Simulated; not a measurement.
# What a change of settings does to a run on Pb

The structure is an experimental refinement, used without relaxation. It is an old determination, and later ones may differ.

First run: DFT, PBE, all-electron LAPW, Dirac equation with spin-orbit coupling.

Command: `dft run input.yaml --threads 1 --pin off --max-ram 2048MiB --backend cpu --events-out ev --progress --plain --runs-dir out` The run took 34 s on 1 thread of AMD EPYC 9R45 96-Core Processor (Zen 5) (shared host), peak memory 0.61 GiB.

```yaml
crystal:
  lattice:
    - [0.0, 2.4698, 2.4698]
    - [2.4698, 0.0, 2.4698]
    - [2.4698, 2.4698, 0.0]
  atoms:
    - { symbol: Pb, position: [0.0, 0.0, 0.0] }
kpoints:
  mp_grid: { grid: [13, 13, 13] }
  band_path:
    path:
      - [0.0, 0.0, 0.0]
      - [0.5, 0.0, 0.5]
      - [0.625, 0.25, 0.625]
      - [0.375, 0.375, 0.75]
      - [0.0, 0.0, 0.0]
      - [0.5, 0.5, 0.5]
      - [0.5, 0.25, 0.75]
      - [0.5, 0.0, 0.5]
    npoints: 5
scf:
  occupations: { method: fermi_dirac, width: 0.08 }
hamiltonian:
  xc: pbe
  pseudopotentials: { kind: all_electron, lapw: { basis_error: 0.00025 } }
output:
  forces: true
  stress: true
  eigenvalues: true
magnetization:
  noncollinear: true
  spin_orbit: true
```

Result: converged; pressure 2.91 GPa; no gap on the k mesh; 7 SCF iterations.

The input is then changed:

```diff
@@ -7,5 +7,5 @@
     - { symbol: Pb, position: [0.0, 0.0, 0.0] }
 kpoints:
-  mp_grid: { grid: [13, 13, 13] }
+  mp_grid: { grid: [10, 10, 10] }
   band_path:
     path:
@@ -21,7 +21,9 @@
 scf:
   occupations: { method: fermi_dirac, width: 0.08 }
+  algorithm: direct_min
 hamiltonian:
   xc: pbe
   pseudopotentials: { kind: all_electron, lapw: { basis_error: 0.00025 } }
+  dispersion: d4
 output:
   forces: true
```

Problem. Predict the outcome of the changed run.

Solution. It converged; pressure 0.53 GPa; no gap on the k mesh; 5 SCF iterations.

The results part of its log:

```
SCF 1 converged in 5 iterations: F = -569338.511846 eV  dr2 = 3.40e-12
NSCF: frozen V_eff on 36 k-points
SCF converged after 5 iterations
Stability not checked: this state was not tested for a lower state beside it, because a direct minimisation reached the state, and no test of it is asked (direct_minimisation; see scf.lower_state_search)
Magnetization: |M| = 0.0000 μB,  M = (+0.0000, +0.0000, +0.0000) μB
Absolute magnetization: 0.0000 μB (∫|m|)
  site 0: m = (+0.0000, +0.0000, +0.0000) μB, |m| = 0.0000 μB  (R = 1.75 Å)
Free energy (F): -569338.511846 eV
Harris-Foulkes:  -569338.511846 eV  (|F-HF|=1.05e-9)
Internal energy: -569338.500427 eV  (E = F + TS)
E sigma→0 (E₀):  -569338.506137 eV
Entropy (-TS):   -0.011419 eV (-11.419 meV/atom)
Fermi energy:    15.646018 eV
--- Per-component energies (eV) ---
  E_band       = -2189.251247
  E_kinetic    = 662027.614780
  E_xc         = -10619.870403
  E_electrostatic = -1220745.811188  (all electrons and nuclei)
  E_disp       = -0.433616  (pairwise vdW)
  E_smearing   = -0.011419  (= −TS)
  E_closure    = 0.000000  (closes the sum)
  Σ components = -569338.511846   (vs F -569338.511846, Δ=0.00e0)
  Basis errors (estimates in eV, not in F): energy 5.1e-5 per atom: plane waves 5.0e-5 (2.5e-5 summed), levels above the bands 9.2e-63, relativity 9.3e-8, radial functions 9.0e-7, core shells 1.2e-9; eigenvalues (radial functions only) 1.0e-5; not estimated: angular momenta, meshes, grids; target (lapw.basis_error) 2.5e-4; muffin-tin radii Pb 1.746 Å
--- Forces (eV/Å), atoms counted from 1 ---
  atom   1  Pb     0.00000000     0.00000000    -0.00000000
  max |Σ_I F_I| component: 7.11e-26 eV/Å
--- Stress (GPa, compression-positive) ---
        0.526117      -0.000000       0.000000
       -0.000000       0.526117       0.000000
        0.000000       0.000000       0.526117
  P = ⅓ Tr σ = 0.5261 GPa (5.261 kbar)
--- Band table (eV; the first three rows and the last of 47) ---
  k-point 0: bands = ["-123.4606", "-123.4606", "-115.1038", "-115.1038", "-115.1038", "-115.1038", "-115.1036", "-115.1036", "-110.0731", "-110.0731", "-110.0730", "-110.0730", "-110.0730", "-110.0730", "-110.0728", "-110.0728", "-82.0102", "-82.0102", "-59.6801", "-59.6801", "-59.6801", "-59.6801", "-2.6542", "-2.6542", "-2.6542", "-2.6542", "-0.1628", "-0.1628", "-0.0625", "-0.0625", "-0.0625", "-0.0625", "4.0417", "4.0417", "20.8349", "20.8349", "24.1603", "24.1603", "24.1603", "24.1603", "25.5690", "25.5690", "27.2811", "27.2811"]
  k-point 1: bands = ["-123.4606", "-123.4606", "-115.1038", "-115.1038", "-115.1038", "-115.1038", "-115.1036", "-115.1036", "-110.0731", "-110.0731", "-110.0730", "-110.0730", "-110.0730", "-110.0730", "-110.0728", "-110.0728", "-82.0103", "-82.0103", "-59.6805", "-59.6805", "-59.6802", "-59.6802", "-2.6525", "-2.6525", "-2.6460", "-2.6460", "-0.1519", "-0.1519", "-0.0699", "-0.0699", "-0.0492", "-0.0492", "4.2350", "4.2350", "20.0624", "20.0624", "22.6878", "22.6878", "23.8849", "23.8849", "25.2468", "25.2468", "28.0871", "28.0871"]
  k-point 2: bands = ["-123.4606", "-123.4606", "-115.1038", "-115.1038", "-115.1038", "-115.1038", "-115.1036", "-115.1036", "-110.0731", "-110.0731", "-110.0730", "-110.0730", "-110.0730", "-110.0730", "-110.0728", "-110.0728", "-82.0104", "-82.0104", "-59.6814", "-59.6814", "-59.6804", "-59.6804", "-2.6486", "-2.6486", "-2.6256", "-2.6256", "-0.1272", "-0.1272", "-0.0866", "-0.0866", "-0.0131", "-0.0131", "4.8157", "4.8157", "17.6785", "17.6785", "21.5189", "21.5189", "23.3119", "23.3119", "24.9239", "24.9239", "27.9614", "27.9614"]
  k-point 46: bands = ["-123.4605", "-123.4605", "-115.1038", "-115.1038", "-115.1038", "-115.1038", "-115.1036", "-115.1036", "-110.0731", "-110.0731", "-110.0730", "-110.0730", "-110.0730", "-110.0730", "-110.0728", "-110.0728", "-82.0108", "-82.0108", "-59.6838", "-59.6838", "-59.6827", "-59.6827", "-2.6065", "-2.6065", "-2.5810", "-2.5810", "-0.1207", "-0.1207", "-0.0211", "-0.0211", "0.0891", "0.0891", "9.2570", "9.2570", "13.3627", "13.3627", "15.1588", "15.1588", "16.3054", "16.3054", "25.5243", "25.5243", "26.5410", "26.5410"]
```
